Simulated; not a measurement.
# Varying the input for BaCd

All trials start from this input:

```yaml
crystal:
  lattice:
    - [4.2519734, 0.0, 0.0]
    - [0.0, 4.2519734, 0.0]
    - [0.0, 0.0, 4.2519734]
  atoms:
    - { symbol: Ba, position: [0.0, 0.0, 0.0] }
    - { symbol: Cd, position: [0.5, 0.5, 0.5] }
basis:
  ecutwfc: 420
kpoints:
  mp_grid: { grid: [4, 4, 4] }
hamiltonian:
  xc: pbe
scf:
  occupations: { method: gaussian, width: 0.1 }
output:
  forces: true
  stress: true
  eigenvalues: true
```

Command:

```bash
dft run input.yaml --threads 1 --pin off --max-ram 1331MiB --backend cpu --events-out ev --progress --plain --runs-dir out
```

The run converges in 6 SCF iterations on 10 irreducible k-points: pressure -0.05 GPa, no gap.

The inputs are trials, many of them unsound on purpose. Their numbers show the effect of the settings and aren't properties of the material. Each trial's input is given as a difference from the reference's; energies are extrapolated to zero smearing where there is one, and pressure is positive in compression. Charged cells sit in a uniform background, and their pressures hang on that convention.

Question: Trial 1 (origin moved):

```diff
 crystal:
   atoms:
-    - { symbol: Ba, position: [0.0, 0.0, 0.0] }
-    - { symbol: Cd, position: [0.5, 0.5, 0.5] }
+    - { symbol: Ba, position: [0.597, 0.418, 0.407] }
+    - { symbol: Cd, position: [1.097, 0.918, 0.907] }
 basis:
-  ecutwfc: 420
+  ecutwfc: "10 Ha"
```

What happens?

Answer: The run converges in 6 SCF iterations on 10 irreducible k-points: energy 293 meV per atom above the reference, pressure 0.20 GPa, no gap. It warns that the cutoff lies under the recommended one, 420 eV for these potentials.

Question: Trial 2:

```diff
 scf:
-  occupations: { method: gaussian, width: 0.1 }
+  occupations: { method: fermi_dirac, width: "1000 K" }
```

What does the program give?

Answer: The run converges in 6 SCF iterations on 10 irreducible k-points: energy 4.23 meV per atom below the reference, pressure -0.08 GPa, no gap.

Question: Trial 3:

```diff
 kpoints:
-  mp_grid: { grid: [4, 4, 4] }
+  mp_grid: { grid: [4, 3, 1], shift: [0, 0, 0.5] }
 hamiltonian:
-  xc: pbe
+  xc: rpbe
```

What does the program give?

Answer: The run converges in 9 SCF iterations on 6 irreducible k-points: pressure -1.58 GPa, no gap. It warns that the mesh lowers the symmetry.

Question: Trial 4 (strained):

```diff
 crystal:
   lattice:
-    - [4.2519734, 0.0, 0.0]
-    - [0.0, 4.2519734, 0.0]
-    - [0.0, 0.0, 4.2519734]
+    - [4.1496579846, 0.1504307133, -0.2168455303]
+    - [0.1504307133, 4.4294287068, -0.206680761]
+    - [-0.2168455303, -0.206680761, 4.2550934042]
 basis:
-  ecutwfc: 420
+  ecutwfc: 520
 kpoints:
-  mp_grid: { grid: [4, 4, 4] }
+  mp_grid: { kspacing: 1.0 }
 scf:
-  occupations: { method: gaussian, width: 0.1 }
+  occupations: { method: fermi_dirac, width: "0.01 Ry" }
```

What does the program give?

Answer: The run converges in 7 SCF iterations on 8 irreducible k-points: energy 209 meV per atom below the reference, pressure -0.41 GPa, no gap.

Question: Trial 5:

```diff
 crystal:
   atoms:
-    - { symbol: Cd, position: [0.5, 0.5, 0.5] }
+    - { symbol: Cd2+, position: [0.5, 0.5, 0.5] }
+total_charge: 0.1
 scf:
+  n_extra_bands: 3
+  mixing: { algorithm: anderson, beta: 0.37, ndim: 1 }
+  initial_density: { chi_scale: 0, normalization: atom }
+  max_iter: 75
```

What does the program give?

Answer: The program refuses the input:

```text
Error: YAML parse error: error: line 8 column 17: `Cd2+` is not an element symbol (H … Og, case-exact)
```

Next try, with these keys changed back:

```diff
 crystal:
   atoms:
-    - { symbol: Cd2+, position: [0.5, 0.5, 0.5] }
+    - { symbol: Cd, position: [0.5, 0.5, 0.5] }
```

The run converges in 30 SCF iterations on 10 irreducible k-points: pressure 0.74 GPa (with the neutralising background of the charged cell), no gap.

Question: Trial 6:

```diff
+total_charge: 30
 scf:
+  max_iter: 40
```

What does the program give?

Answer: The program refuses the input:

```text
Error: inconsistent input (total_charge): 30 leaves 0.000 electrons of the 30 valence electrons — a charged cell must keep at least one electron
```

Next try, with these keys changed back:

```diff
-total_charge: 30
```

The run converges in 6 SCF iterations on 10 irreducible k-points: the reference's energy to 0.01 meV per atom, pressure -0.05 GPa, no gap.

Question: Trial 7:

```diff
 basis:
-  ecutwfc: 420
+  ecutwfc: 380
 kpoints:
-  mp_grid: { grid: [4, 4, 4] }
+  mp_grid: { grid: [2, 2, 2], shift: [0, 0, 0.5] }
```

What happens?

Answer: The run converges in 8 SCF iterations on 3 irreducible k-points: energy 118 meV per atom below the reference, pressure -0.35 GPa, no gap. It warns that the cutoff lies under the recommended one, 420 eV for these potentials; that the mesh lowers the symmetry.

Question: Trial 8:

```diff
 basis:
-  ecutwfc: 420
+  ecutwfc: high
 scf:
-  occupations: { method: gaussian, width: 0.1 }
+  occupations: { method: fermi_dirac, width: "1000 K" }
+  max_iter: 53
+magnetization:
+  spin_polarized: true
+  initial_magnetization: 5.0
+  spin_locking: { lock_magnetization: hard }
```

What happens?

Answer: The program refuses the input:

```text
Error: YAML parse error: error: line 10 column 12: expected `<number> [<unit>]`, got `high`
```

Next try, with these keys changed back:

```diff
 basis:
-  ecutwfc: high
+  ecutwfc: 420
```

The run converges in 10 SCF iterations on 10 irreducible k-points: energy 5.23 eV per atom above the reference, pressure 4.92 GPa, no gap, cell moment 5.00 μB. It warns that the SCF threshold is loose for the stress.